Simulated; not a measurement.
# Fixed-spin-moment curve of LiTiTe2

Level of theory: DFT PBEsol, scalar-relativistic, plane waves, PAW.

```xyz
4
Lattice="4.0021 0.0000 0.0000 -2.0011 3.4660 0.0000 0.0000 0.0000 6.8785" Properties=species:S:1:pos:R:3 pbc="T T T"
Li    0.0000    0.0000    3.4393
Ti    0.0000    0.0000    0.0000
Te    0.0000    2.3106    1.6415
Te    2.0011    1.1553    5.2371
```

```json
{"plane-wave cutoff": "420 eV", "Γ-centred k-mesh": "12×12×6", "occupation rule": "Gaussian smearing, 0.1 eV"}
```

The total moment of the cell is held at each value, at fixed atoms.

Site moments are spin moments in atom-centred spheres that scale with the neighbour distance.

```csv
held moment (μB/cell),E above lowest (meV/atom),P (GPa),site moments (μB)
0.00,7.1,-3.4,none over 0.05
0.25,5.8,-3.3,Ti +0.23
0.50,2.7,-3.2,Ti +0.45
0.75,0.0,-3.0,Ti +0.66
1.00,0.5,-2.6,Ti +0.85
1.25,25.8,-2.5,Ti +0.94
1.50,64.9,-2.3,Ti +1.02
1.75,114.9,-2.0,"Ti +1.11, Te +0.08 (×2)"
2.00,173.0,-1.7,"Ti +1.19, Te +0.12 (×2)"
```

Cost: 9 runs of about 4 core-minutes in all, on Arm Neoverse V2 (shared hosts).